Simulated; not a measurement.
**BaF₂: consecutive steps of a trajectory**

Level of theory: DFT PBE, scalar-relativistic, plane waves, PAW. The runs took a 420 eV cutoff, a shifted (0.5, 0.5, 0.5 steps) 2×2×2 mesh and Fermi–Dirac smearing (0.02 eV). The mesh is coarse. No spin polarisation.

18 atoms, starting at 1.00 times the perfect crystal's volume (space group Fm-3m, the cell as given, not relaxed at this level); Langevin thermostat and barostat at 200 K (friction 0.005 fs⁻¹), target pressure 0 GPa; 28 steps of 2 fs. The run is short and not equilibrated. The steps keep the starting cell's plane waves.

Positions in Å, velocities in 0.01 Å/fs, forces in eV/Å; dE is the potential energy from the first frame shown.

```xyz
18
Lattice="6.2587 3.1293 -3.1293 3.1293 6.2587 3.1293 6.2587 -3.1293 3.1293" Properties=species:S:1:pos:R:3:v100:R:3:forces:R:3 pbc="T T T" time_fs=36.00 dE_eV=0.0000 T_K=70
Ba    6.2488   -0.0602   -0.0196   -0.0241   -0.1259   -0.0154    0.0800    0.2357    0.4903
Ba    9.3727    3.1132    0.0110   -0.0132   -0.0643   -0.0479    0.2131    0.1741   -0.1640
Ba   -0.0091   -0.0597    0.0108    0.0147   -0.1033    0.0194    0.0869    0.4052    0.1058
Ba    3.1658    3.1417   -0.0433    0.0738    0.0223   -0.0914   -0.2890    0.0715    0.0966
Ba    6.2739    6.2638    0.0217    0.0631    0.0117    0.0758   -0.0227    0.1338   -0.2946
Ba    6.2508    3.1618    3.0811   -0.0659    0.0767   -0.1206   -0.0276   -0.1874    0.3201
F     7.8618    1.6622    1.6162    0.1556    0.3458    0.0529   -0.1698   -0.1338   -0.0268
F    10.8721    4.7362    1.5936    0.2036   -0.0246    0.2084    0.3089   -0.1656   -0.0810
F     7.9165    4.7533   -1.6390    0.2282    0.0228   -0.0098   -0.2418   -0.2227    0.3375
F     4.5387    4.8308    1.4261    0.1169    0.0457   -0.3238    0.5233   -0.2519    0.2352
F     4.7209    1.5866   -1.4912    0.0977   -0.0786    0.1031    0.0246   -0.1631   -0.1314
F     7.7679    4.6832    4.7679    0.0021    0.0617    0.1060    0.1308   -0.0230   -0.3311
F    10.9531    4.6587    4.8130    0.2526   -0.0564   -0.0377    0.0134    0.1129   -0.4017
F    11.0407    1.6082    1.4706    0.1572    0.0957   -0.2182   -0.0488   -0.0099    0.2311
F     7.8984    1.4380   -1.4567    0.1117   -0.2369    0.0510   -0.1817    0.2194   -0.2714
F     4.6422    1.6717    1.5457    0.4390    0.2821    0.1258    0.3171   -0.1604    0.1531
F     7.8860    4.7332    1.5760   -0.0154    0.0957   -0.0601   -0.3961   -0.0687   -0.0260
F     7.8618    1.5545    4.8052   -0.2533    0.0751    0.0838   -0.3207    0.0340   -0.2419
18
Lattice="6.2638 3.1319 -3.1319 3.1319 6.2638 3.1319 6.2638 -3.1319 3.1319" Properties=species:S:1:pos:R:3:v100:R:3:forces:R:3 pbc="T T T" time_fs=38.00 dE_eV=0.0043 T_K=65
Ba    6.2536   -0.0626   -0.0201   -0.0103   -0.1122   -0.0292    0.0915    0.2332    0.4872
Ba    9.3801    3.1144    0.0102   -0.0087   -0.0705   -0.0385    0.2254    0.1839   -0.1550
Ba   -0.0089   -0.0617    0.0112    0.0144   -0.0924    0.0206    0.0856    0.4095    0.0903
Ba    3.1699    3.1447   -0.0449    0.0782    0.0231   -0.0713   -0.2895    0.0684    0.1052
Ba    6.2802    6.2690    0.0233    0.0528    0.0019    0.0829   -0.0236    0.1383   -0.3119
Ba    6.2545    3.1660    3.0811   -0.0754    0.0845   -0.1311   -0.0144   -0.1945    0.3329
F     7.8716    1.6700    1.6180    0.1725    0.2900    0.0001   -0.1654   -0.1482   -0.0231
F    10.8852    4.7390    1.5988    0.2206   -0.0833    0.1833    0.2872   -0.1649   -0.0870
F     7.9265    4.7570   -1.6396    0.1242   -0.0429    0.0759   -0.2351   -0.2253    0.3279
F     4.5453    4.8348    1.4209    0.1686   -0.0401   -0.3072    0.4988   -0.2473    0.2539
F     4.7270    1.5868   -1.4910    0.1299   -0.0319    0.0410    0.0263   -0.1553   -0.1285
F     7.7742    4.6878    4.7740   -0.0035    0.0139    0.1104    0.1375   -0.0223   -0.3378
F    10.9670    4.6610    4.8167    0.2471   -0.0920    0.0204    0.0022    0.1141   -0.3910
F    11.0527    1.6110    1.4684    0.1467    0.0484   -0.1164   -0.0503   -0.0212    0.2330
F     7.9067    1.4346   -1.4569    0.0715   -0.2152    0.0535   -0.1882    0.2299   -0.2722
F     4.6554    1.6779    1.5497    0.4979    0.1972    0.1488    0.2901   -0.1648    0.1371
F     7.8917    4.7390    1.5755   -0.0577    0.0994   -0.1172   -0.3850   -0.0701   -0.0195
F     7.8631    1.5568    4.8107   -0.2639    0.0303    0.0774   -0.2930    0.0367   -0.2415
18
Lattice="6.2686 3.1343 -3.1343 3.1343 6.2686 3.1343 6.2686 -3.1343 3.1343" Properties=species:S:1:pos:R:3:v100:R:3:forces:R:3 pbc="T T T" time_fs=40.00 dE_eV=0.0066 T_K=67
Ba    6.2583   -0.0649   -0.0205    0.0029   -0.1120   -0.0065    0.1025    0.2293    0.4812
Ba    9.3874    3.1157    0.0093    0.0156   -0.0456   -0.0478    0.2364    0.1914   -0.1465
Ba   -0.0086   -0.0636    0.0121    0.0159   -0.0868    0.0648    0.0856    0.4122    0.0729
Ba    3.1739    3.1479   -0.0465    0.0790    0.0586   -0.0808   -0.2906    0.0613    0.1137
Ba    6.2862    6.2739    0.0250    0.0642    0.0023    0.0892   -0.0240    0.1427   -0.3291
Ba    6.2579    3.1701    3.0811   -0.0693    0.0860   -0.1096   -0.0001   -0.2016    0.3446
F     7.8806    1.6766    1.6187    0.1250    0.2427   -0.0543   -0.1598   -0.1610   -0.0172
F    10.8990    4.7409    1.6038    0.3151   -0.0981    0.1914    0.2618   -0.1605   -0.0919
F     7.9348    4.7596   -1.6398    0.0973   -0.0647    0.0362   -0.2230   -0.2244    0.3163
F     4.5528    4.8373    1.4161    0.2306   -0.0843   -0.2852    0.4716   -0.2414    0.2737
F     4.7335    1.5873   -1.4915    0.1563   -0.0345    0.0278    0.0253   -0.1487   -0.1213
F     7.7803    4.6915    4.7798    0.0139   -0.0023    0.1035    0.1432   -0.0194   -0.3442
F    10.9799    4.6630    4.8201    0.1944   -0.0675   -0.0525   -0.0068    0.1165   -0.3796
F    11.0645    1.6133    1.4670    0.1824    0.0534   -0.1410   -0.0548   -0.0314    0.2337
F     7.9142    1.4323   -1.4574    0.0742   -0.1237    0.0032   -0.1937    0.2366   -0.2722
F     4.6692    1.6834    1.5536    0.5180    0.2285    0.1231    0.2596   -0.1697    0.1192
F     7.8964    4.7444    1.5743   -0.0723    0.0716   -0.1225   -0.3696   -0.0707   -0.0099
F     7.8638    1.5591    4.8163   -0.2700    0.0741    0.1155   -0.2635    0.0387   -0.2434
18
Lattice="6.2732 3.1366 -3.1366 3.1366 6.2732 3.1366 6.2732 -3.1366 3.1366" Properties=species:S:1:pos:R:3:v100:R:3:forces:R:3 pbc="T T T" time_fs=42.00 dE_eV=0.0070 T_K=69
Ba    6.2631   -0.0673   -0.0206    0.0156   -0.1256   -0.0098    0.1143    0.2251    0.4723
Ba    9.3948    3.1173    0.0085    0.0348   -0.0243   -0.0359    0.2456    0.1946   -0.1391
Ba   -0.0081   -0.0653    0.0134    0.0256   -0.0760    0.0656    0.0873    0.4129    0.0545
Ba    3.1777    3.1512   -0.0478    0.0633    0.0322   -0.0518   -0.2896    0.0539    0.1208
Ba    6.2919    6.2787    0.0267    0.0457    0.0227    0.0713   -0.0233    0.1456   -0.3444
Ba    6.2612    3.1741    3.0810   -0.0603    0.0795   -0.1196    0.0152   -0.2070    0.3556
F     7.8886    1.6819    1.6184    0.0986    0.1668   -0.1016   -0.1515   -0.1717   -0.0100
F    10.9142    4.7420    1.6086    0.4036   -0.1336    0.1746    0.2311   -0.1535   -0.0958
F     7.9424    4.7614   -1.6404    0.0799   -0.1048    0.0237   -0.2086   -0.2213    0.3051
F     4.5614    4.8388    1.4121    0.2876   -0.1204   -0.2159    0.4417   -0.2346    0.2915
F     4.7401    1.5868   -1.4915    0.1562   -0.1368    0.0796    0.0233   -0.1396   -0.1146
F     7.7869    4.6947    4.7850    0.0737   -0.0250    0.0661    0.1479   -0.0140   -0.3490
F    10.9926    4.6654    4.8225    0.2702   -0.0413   -0.0635   -0.0161    0.1173   -0.3664
F    11.0766    1.6151    1.4653    0.2109    0.0079   -0.1388   -0.0626   -0.0403    0.2357
F     7.9219    1.4312   -1.4581    0.1131   -0.0948    0.0375   -0.2000    0.2401   -0.2717
F     4.6832    1.6893    1.5575    0.5344    0.2295    0.1477    0.2268   -0.1770    0.1010
F     7.9003    4.7486    1.5727   -0.1184    0.0034   -0.1583   -0.3493   -0.0692    0.0006
F     7.8641    1.5619    4.8219   -0.2695    0.0900    0.0852   -0.2324    0.0387   -0.2459
18
Lattice="6.2775 3.1388 -3.1388 3.1388 6.2775 3.1388 6.2775 -3.1388 3.1388" Properties=species:S:1:pos:R:3:v100:R:3:forces:R:3 pbc="T T T" time_fs=44.00 dE_eV=0.0060 T_K=79
Ba    6.2680   -0.0700   -0.0209    0.0391   -0.1392   -0.0120    0.1257    0.2209    0.4627
Ba    9.4021    3.1192    0.0077    0.0381   -0.0017   -0.0367    0.2545    0.1931   -0.1312
Ba   -0.0074   -0.0669    0.0150    0.0538   -0.0891    0.0984    0.0872    0.4112    0.0354
Ba    3.1813    3.1539   -0.0485    0.0739    0.0231   -0.0155   -0.2874    0.0471    0.1242
Ba    6.2970    6.2835    0.0276    0.0257    0.0177    0.0247   -0.0201    0.1456   -0.3553
Ba    6.2645    3.1777    3.0808   -0.0455    0.0583   -0.1191    0.0320   -0.2100    0.3667
F     7.8961    1.6868    1.6183    0.1046    0.2053   -0.0194   -0.1410   -0.1820   -0.0046
F    10.9307    4.7422    1.6129    0.4855   -0.1726    0.1423    0.1959   -0.1441   -0.0980
F     7.9495    4.7617   -1.6406    0.0837   -0.1944    0.0664   -0.1937   -0.2161    0.2925
F     4.5703    4.8387    1.4085    0.2887   -0.2223   -0.2374    0.4112   -0.2230    0.3097
F     4.7464    1.5844   -1.4908    0.1399   -0.2074    0.0892    0.0228   -0.1264   -0.1106
F     7.7940    4.6982    4.7894    0.0969    0.0517    0.0395    0.1526   -0.0091   -0.3506
F    11.0058    4.6684    4.8244    0.2825    0.0184   -0.0829   -0.0282    0.1141   -0.3526
F    11.0890    1.6160    1.4640    0.2600   -0.0258   -0.0847   -0.0726   -0.0487    0.2355
F     7.9299    1.4304   -1.4582    0.1347   -0.0832    0.0567   -0.2074    0.2423   -0.2720
F     4.6971    1.6954    1.5615    0.5348    0.2632    0.1395    0.1931   -0.1871    0.0826
F     7.9036    4.7520    1.5708   -0.1012    0.0088   -0.1359   -0.3258   -0.0667    0.0108
F     7.8639    1.5646    4.8265   -0.2999    0.0763    0.0433   -0.1988    0.0392   -0.2453
18
Lattice="6.2817 3.1409 -3.1409 3.1409 6.2817 3.1409 6.2817 -3.1409 3.1409" Properties=species:S:1:pos:R:3:v100:R:3:forces:R:3 pbc="T T T" time_fs=46.00 dE_eV=0.0048 T_K=81
Ba    6.2732   -0.0729   -0.0211    0.0698   -0.1415   -0.0108    0.1345    0.2160    0.4519
Ba    9.4091    3.1214    0.0069    0.0400    0.0140   -0.0505    0.2633    0.1895   -0.1223
Ba   -0.0063   -0.0686    0.0170    0.0532   -0.0712    0.0991    0.0849    0.4075    0.0143
Ba    3.1848    3.1566   -0.0490    0.0651    0.0326   -0.0296   -0.2849    0.0391    0.1262
Ba    6.3017    6.2879    0.0282    0.0308    0.0000    0.0253   -0.0156    0.1454   -0.3636
Ba    6.2679    3.1809    3.0807   -0.0308    0.0569   -0.0972    0.0489   -0.2118    0.3762
F     7.9029    1.6921    1.6193    0.0496    0.2132    0.0093   -0.1275   -0.1934   -0.0033
F    10.9480    4.7418    1.6168    0.5140   -0.1870    0.1428    0.1578   -0.1330   -0.1000
F     7.9564    4.7612   -1.6407    0.0768   -0.1666    0.0335   -0.1797   -0.2112    0.2779
F     4.5795    4.8376    1.4049    0.3281   -0.2058   -0.2191    0.3795   -0.2089    0.3296
F     4.7519    1.5809   -1.4898    0.0984   -0.2512    0.1121    0.0252   -0.1099   -0.1090
F     7.8016    4.7027    4.7931    0.1479    0.0877    0.0111    0.1574   -0.0072   -0.3502
F    11.0190    4.6717    4.8252    0.3104    0.0006   -0.1546   -0.0422    0.1093   -0.3362
F    11.1011    1.6168    1.4633    0.2134   -0.0054   -0.0902   -0.0827   -0.0589    0.2327
F     7.9380    1.4295   -1.4585    0.1520   -0.1007    0.0095   -0.2157    0.2452   -0.2709
F     4.7108    1.7009    1.5653    0.5202    0.1806    0.1363    0.1596   -0.1970    0.0644
F     7.9067    4.7551    1.5678   -0.1137   -0.0179   -0.2637   -0.3005   -0.0634    0.0237
F     7.8630    1.5669    4.8301   -0.3108    0.0502   -0.0025   -0.1622    0.0425   -0.2413
18
Lattice="6.2857 3.1429 -3.1429 3.1429 6.2857 3.1429 6.2857 -3.1429 3.1429" Properties=species:S:1:pos:R:3:v100:R:3:forces:R:3 pbc="T T T" time_fs=48.00 dE_eV=0.0037 T_K=86
Ba    6.2787   -0.0757   -0.0214    0.0791   -0.1402   -0.0192    0.1416    0.2099    0.4380
Ba    9.4157    3.1235    0.0059    0.0160    0.0019   -0.0500    0.2743    0.1860   -0.1136
Ba   -0.0053   -0.0699    0.0188    0.0498   -0.0590    0.0723    0.0804    0.4032   -0.0054
Ba    3.1879    3.1595   -0.0498    0.0467    0.0593   -0.0414   -0.2810    0.0294    0.1311
Ba    6.3064    6.2916    0.0289    0.0345   -0.0328    0.0444   -0.0101    0.1474   -0.3741
Ba    6.2714    3.1843    3.0807   -0.0225    0.0715   -0.0940    0.0647   -0.2161    0.3843
F     7.9092    1.6968    1.6209    0.0708    0.1450    0.0534   -0.1129   -0.2040   -0.0052
F    10.9666    4.7406    1.6201    0.6419   -0.2336    0.0822    0.1146   -0.1177   -0.1003
F     7.9626    4.7605   -1.6406    0.0331   -0.2062    0.0795   -0.1647   -0.2066    0.2613
F     4.5895    4.8368    1.4018    0.3700   -0.1796   -0.1724    0.3443   -0.1989    0.3482
F     4.7561    1.5774   -1.4894    0.0200   -0.2003    0.0237    0.0320   -0.0938   -0.1055
F     7.8095    4.7074    4.7959    0.1443    0.0758   -0.0321    0.1620   -0.0060   -0.3486
F    11.0323    4.6749    4.8253    0.3088    0.0194   -0.1444   -0.0579    0.1061   -0.3185
F    11.1130    1.6181    1.4628    0.2632    0.0360   -0.0495   -0.0940   -0.0720    0.2281
F     7.9463    1.4290   -1.4592    0.1669   -0.0407    0.0165   -0.2262    0.2469   -0.2681
F     4.7242    1.7053    1.5690    0.5113    0.1508    0.1406    0.1265   -0.2048    0.0446
F     7.9098    4.7570    1.5637   -0.0841   -0.0914   -0.2481   -0.2724   -0.0576    0.0407
F     7.8611    1.5686    4.8333   -0.3771    0.0195    0.0126   -0.1212    0.0488   -0.2369
```

Problem. What is the next frame? The thermostat's random kicks make it one of many possible.

Solution.
```xyz
18
Lattice="6.2897 3.1448 -3.1448 3.1448 6.2897 3.1448 6.2897 -3.1448 3.1448" Properties=species:S:1:pos:R:3:v100:R:3:forces:R:3 pbc="T T T" time_fs=50.00 dE_eV=0.0025 T_K=81
Ba    6.2845   -0.0787   -0.0218    0.1023   -0.1474   -0.0208    0.1470    0.2057    0.4221
Ba    9.4219    3.1256    0.0049    0.0225    0.0132   -0.0516    0.2853    0.1829   -0.1042
Ba   -0.0042   -0.0708    0.0201    0.0562   -0.0187    0.0606    0.0741    0.3971   -0.0212
Ba    3.1907    3.1627   -0.0507    0.0294    0.0630   -0.0485   -0.2735    0.0174    0.1391
Ba    6.3110    6.2946    0.0298    0.0339   -0.0512    0.0439   -0.0029    0.1508   -0.3846
Ba    6.2749    3.1876    3.0811   -0.0151    0.0649   -0.0568    0.0773   -0.2231    0.3901
F     7.9155    1.7005    1.6237    0.0755    0.1180    0.1186   -0.0987   -0.2116   -0.0101
F    10.9856    4.7387    1.6222    0.5804   -0.2558    0.0297    0.0689   -0.0994   -0.0985
F     7.9680    4.7598   -1.6388    0.0142   -0.1659    0.2015   -0.1486   -0.2020    0.2405
F     4.6001    4.8356    1.3999    0.4051   -0.2455   -0.1092    0.3069   -0.1897    0.3652
F     4.7604    1.5742   -1.4902    0.1149   -0.2121   -0.0136    0.0385   -0.0777   -0.0984
F     7.8170    4.7124    4.7984    0.1204    0.1329   -0.0206    0.1673   -0.0065   -0.3459
F    11.0454    4.6788    4.8252    0.3105    0.0863   -0.1609   -0.0745    0.1018   -0.3006
F    11.1252    1.6197    1.4633    0.2629    0.0195    0.0111   -0.1076   -0.0862    0.2205
F     7.9541    1.4288   -1.4602    0.1144   -0.0684   -0.0252   -0.2356    0.2477   -0.2638
F     4.7367    1.7087    1.5720    0.4432    0.0815    0.0568    0.0962   -0.2110    0.0260
F     7.9127    4.7590    1.5601   -0.1176   -0.0104   -0.2110   -0.2432   -0.0540    0.0579
F     7.8584    1.5697    4.8369   -0.3792   -0.0042    0.0456   -0.0773    0.0579   -0.2343
```

Cost: 1 run of about 3.9 core-minutes (earlier runs that led there not counted), on Intel Xeon Platinum 8375C (Ice Lake) (shared hosts).